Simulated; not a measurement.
Structure: a 5-atom cell of BaZn₂P₂ started from a crystallographic database, at its r2SCAN minimum. Space group I4/mmm (No. 139), tetragonal; a = 4.001 Å, c = 13.286 Å in the conventional setting, 21.27 Å³ an atom. Ba has 8 P at 3.40 Å; Zn has 4 P at 2.47 Å; P has 4 Zn at 2.47 Å and 4 Ba at 3.40 Å.

```cif
data_structure
_symmetry_space_group_name_H-M 'I4/mmm'
_symmetry_Int_Tables_number 139
_cell_length_a 4.0013
_cell_length_b 4.0013
_cell_length_c 13.2856
_cell_angle_alpha 90.000
_cell_angle_beta 90.000
_cell_angle_gamma 90.000
_cell_volume 212.70
loop_
_atom_site_label
_atom_site_type_symbol
_atom_site_symmetry_multiplicity
_atom_site_Wyckoff_symbol
_atom_site_fract_x
_atom_site_fract_y
_atom_site_fract_z
_atom_site_occupancy
Ba1 Ba 2 a 0.00000 0.00000 0.00000 1
Zn1 Zn 4 d 0.00000 0.50000 0.25000 1
P1 P 4 e 0.00000 0.00000 0.35858 1
```

4 runs of a plane-wave code on this cell differ in the functional (and in the settings that go with it). Levels are in eV from each run's valence top; v1 is the last filled band, c1 the first empty one.

Run A, mean stress +1.2 GPa (compression positive):
```
point     v2     v1    c1    c2
    Γ  -0.19   0.00  0.37  0.89
    X  -2.70  -2.35  1.28  1.78
    P  -3.05  -2.46  2.11  2.19
```

Run B, mean stress -4.3 GPa (compression positive):
```
point     v2     v1    c1    c2
    Γ  -0.19   0.00  0.23  0.72
    X  -2.71  -2.36  1.17  1.68
    P  -3.07  -2.48  2.01  2.10
```

Run C, mean stress +0.8 GPa (compression positive):
```
point     v2     v1    c1    c2
    Γ  -0.21   0.00  1.00  1.75
    X  -2.95  -2.49  1.85  2.55
    P  -3.32  -2.59  2.72  2.84
```

Run D, mean stress 0.0 GPa (compression positive):
```
point     v2     v1    c1    c2
    Γ  -0.21   0.00  0.63  1.20
    X  -2.81  -2.41  1.59  2.08
    P  -3.16  -2.50  2.40  2.54
```

**Question.** Match the runs to LDA, PBE, r2SCAN, HSE06.

**Answer.** A is PBE, B is LDA, C is HSE06, D is r2SCAN. In order of the gap: LDA none (overlap 0.25), PBE none (overlap 0.10), r2SCAN 0.15, HSE06 0.55 eV. The stress vanishes for r2SCAN, which relaxed the cell.

(Simulation; spin polarisation is off.)

Spin-orbit coupling is left out.

The stress of a hybrid is loosely converged in these runs.

Where bands overlap, v1 and c1 are numbered by the electron count and aren't everywhere filled or empty.

Where bands overlap the cell is a metal at that level, and these k meshes limit energies, forces and stress. Overlaps of a few tenths of an eV in semilocal functionals can be an artefact that a hybrid or GW lifts.

Wall times with 5 atoms in the input, where recorded: LDA single point, 9.2 s; PBE band structure, 9.3 s; r2SCAN single point, 16 s; PBE relaxation, 16 s; r2SCAN relaxation, 28 s. They ran on 2 threads (processor not recorded). Launch command: `dft run input.yaml --threads 2 --pin off --max-ram 18432MiB --backend cpu --events-out ev --progress --plain --runs-dir out`. Each time covers all that its run computed. The program was a development build.
